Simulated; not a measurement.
## Tuning gaps by epitaxial strain

Plane-wave DFT, PBE, scalar-relativistic PAW potentials, cutoff 420 eV, no spin-orbit coupling; no spin polarisation. Equal strain along a and b of the conventional cell, c and the atoms relaxed; gaps sought over the whole zone.

| crystal | strain: gap (eV) |
| --- | --- |
| AlP (F-43m) | -3.0 %: 1.367; -2.0 %: 1.458; -1.0 %: 1.547; +0.0 %: 1.632; +1.0 %: 1.526; +2.0 %: 1.426; +3.0 %: 1.331 |
| ZnO (P6_3mc) | -6.0 %: 0.613; -4.0 %: 0.671; -2.0 %: 0.716; +0.0 %: 0.744; +2.0 %: 0.753; +4.0 %: 0.749; +6.0 %: 0.742 |
| SiC (F-43m) | -3.0 %: 1.067; -2.0 %: 1.172; -1.0 %: 1.273; +0.0 %: 1.373; +1.0 %: 1.214; +2.0 %: 1.063; +3.0 %: 0.920 |
| SnO (P4/nmm) | -6.0 %: 0.254; -4.0 %: 0.176; -2.0 %: 0.290; +0.0 %: 0.494; +2.0 %: 0.734; +4.0 %: 0.947; +6.0 %: 1.133 |
| AlN (P6_3mc) | -4.5 %: 4.438; -3.0 %: 4.410; -1.5 %: 4.333; +0.0 %: 4.034; +1.5 %: 3.735; +3.0 %: 3.445; +4.5 %: 3.168 |

What are the slopes on either side of zero strain, and why can they differ?

AlP (F-43m) +85 and -106; ZnO (P6_3mc) +14 and +5; SiC (F-43m) +100 and -159; SnO (P4/nmm) +102 and +120; AlN (P6_3mc) -199 and -199 meV per % (over the first step on the compressive side, then on the tensile side; a positive slope means the gap grows as the plane is stretched). The slope drops from the first side to the second in AlP (F-43m), SiC (F-43m). The gap is the smallest distance between any valence top and conduction valley, so its slope drops where another pair takes over. In AlP (F-43m), SiC (F-43m) the shear part of the strain lowers the cubic symmetry and splits a degenerate band edge or a set of equal valleys, and whichever member moves into the gap sets it on each side of zero. A crossing can only lower the slope, so where it rises, as in SnO (P4/nmm), the cause is curvature. Relaxations kept the strained cell's symmetry, so distortions at large strain weren't sought, and coherent films seldom hold more than 2 to 3 %. Splitting by shear is how strain cuts scattering and transport mass in Si and Ge channels; masses under strain weren't computed. The slope of one pair of band edges is as a rule more reliable than the Kohn–Sham gap, while the strain at which pairs cross shifts with the functional.

Cost: about 17 core-minutes for the runs cited, on Intel Xeon Platinum 8559C (Emerald Rapids), Intel Xeon Platinum 8375C (Ice Lake), AMD EPYC 9R45 (Zen 5) and other processors (shared hosts).